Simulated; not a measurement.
## ZnIn$_{2}$O$_{4}$: excitons and shallow donors from band masses and screening

Method: DFT PBE, scalar-relativistic, plane waves, PAW.

Plane waves to 420 eV, a k mesh through Γ of 6×6×6 on the computed 14-atom cell and Gaussian smearing (0.02 eV); no spin polarisation.

Relaxed cell: Fd-3m, a = 9.044 Å, b = 9.044 Å, c = 9.044 Å, α = 90.00°, β = 90.00°, γ = 90.00°, 14 atoms in the primitive cell. Whether it is the stable form of this composition wasn't checked.

The calculation gives a Kohn–Sham gap of 1.19 eV, an electron mass of 0.171 mₑ and a hole mass of 1.64 mₑ (harmonic means over x, y, z and over the bands degenerate at each edge), and ε∞ = 5.00 (independent particles, mean of the diagonal).

Estimate the binding energy and radius of a Wannier–Mott exciton and of a shallow donor, and say whether the hydrogenic model can hold.

The reduced mass is μ = mₙmₕ/(mₙ + mₕ) = 0.155 mₑ, with mₙ and mₕ the band masses. With E_b = 13.606 eV × μ/ε² and a = 0.529 Å × ε/μ (μ in mₑ) the exciton has E_b = 84 meV and a = 17.1 Å. For a donor μ is the electron mass: 93 meV and 15.4 Å. The radius isn't large against the shortest lattice vector (6.40 Å), so the continuum picture is doubtful and the numbers are only a scale. In a polar crystal the ions screen too, so a state bound more weakly than an optical phonon feels the larger static constant, which lowers the energy and widens the orbit. The other way, the small Kohn–Sham gap and the missing local fields make ε∞ too large and the masses tend to be too light, which underbinds. The edges lie at different points of the zone, so the exciton is indirect.

Cost: 4 runs of about 21 core-minutes in all, on AMD EPYC (Zen 3) (shared hosts).